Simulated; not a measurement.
Ta$_{2}$Be: one input, then a changed one

The cell is the one relaxed in the Materials Project (mp-11278), not relaxed further here; entries there can be hypothetical.

First run: DFT, PBE, all-electron PAW with datasets made for the crystal, scalar-relativistic.

Command: `dft run input.yaml --threads 2 --pin off --max-ram 6144MiB --backend cpu --events-out ev --progress --plain --runs-dir out` The run took 110 s on 2 threads of Arm Neoverse V1, with other jobs on the host.

```yaml
crystal:
  lattice:
    - [-3.0094492606, 3.0094492606, 2.4511559022]
    - [3.0094492606, -3.0094492606, 2.4511559022]
    - [3.0094492606, 3.0094492606, -2.4511559022]
  atoms:
    - { symbol: Ta, position: [0.83979972, 0.66020028, 0.5] }
    - { symbol: Ta, position: [0.66020028, 0.16020028, 0.82040056] }
    - { symbol: Ta, position: [0.33979972, 0.83979972, 0.17959944] }
    - { symbol: Ta, position: [0.16020028, 0.33979972, 0.5] }
    - { symbol: Be, position: [0.25, 0.25, 0.0] }
    - { symbol: Be, position: [0.75, 0.75, 0.0] }
kpoints:
  mp_grid: { grid: [7, 7, 7] }
  band_path:
    path:
      - [0.0, 0.0, 0.0]
      - [0.0, 0.0, 0.5]
      - [-0.5, 0.5, 0.5]
      - [0.0, 0.0, 0.0]
      - [0.4158470792, 0.4158470792, -0.4158470792]
      - [-0.4158470792, 0.5841529208, 0.4158470792]
      - [-0.5, 0.5, 0.5]
      - [0.0, 0.0, 0.5]
      - [0.25, 0.25, 0.25]
    npoints: 8
scf:
  occupations: { method: fermi_dirac, width: 0.05 }
hamiltonian:
  xc: pbe
  pseudopotentials: { kind: all_electron, datasets: crystal }
output:
  forces: true
  stress: true
  eigenvalues: true
  efg: { contact_densities: true }
```

Result: converged; pressure 1.24 GPa; largest force 0.115 eV/Å; no gap on the k mesh; 8 SCF iterations.

No spin–orbit coupling, which matters for the heavy atoms here.

A second input differs as follows:

```diff
@@ -27,4 +27,6 @@
 scf:
   occupations: { method: fermi_dirac, width: 0.05 }
+  convergence: { dr2_threshold: -1.0e-06 }
+  max_iter: 75
 hamiltonian:
   xc: pbe
```

What is wrong with it, and what does the program do?

The fault is a threshold that can't be met. The run refused before any iteration. The log ends:
```
Error: invalid value for `scf.convergence.dr2_threshold`: must be finite and > 0; got -0.000001 eV
```
